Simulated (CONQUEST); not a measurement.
The system is Pd.

```xyz
2
Lattice="2.7528 0.0000 0.0000 0.0000 2.7528 0.0000 0.0000 0.0000 3.8930" Properties=species:S:1:pos:R:3 pbc="T T T"
Pd    0.0000    0.0000    0.0000
Pd    1.3764    1.3764    1.9465
```

Base run:

```yaml
Program: CONQUEST 1.3
Functional: PBE
Potentials_or_basis: PseudoDojo NC PBE, SZP, grid cutoff 120 Ha
k_mesh: 8 × 8 × 6
Occupations: fermi-dirac, width 0.05 eV
Spin: no spin polarisation
```

Its results: band gap on the k mesh none (metal or under the smearing width); pressure 14.6 GPa.

Task: The run is repeated on the same cell with these changes: potentials or basis from PseudoDojo NC PBE, SZP, grid cutoff 120 Ha to PseudoDojo NC PBE, DZP, grid cutoff 120 Ha. What comes out?

Result: Band gap on the k mesh none (metal or under the smearing width); pressure 9.5 GPa.

Caveats: the box holds several primitive cells, so bands are folded and the points are those of the box's own zone; the basis of atomic orbitals isn't converged, which shifts pressures, moduli and gaps; the run breaks the cell's symmetry a little; the atomic basis is small (some runs).

Time and hardware: of two timed runs behind this (PBE single point), the shorter took 23 s of wall time and the longer 45 s, on one thread of Intel Xeon 6975P-C (Granite Rapids). Launch command: `Conquest`. The hosts were shared with other jobs.
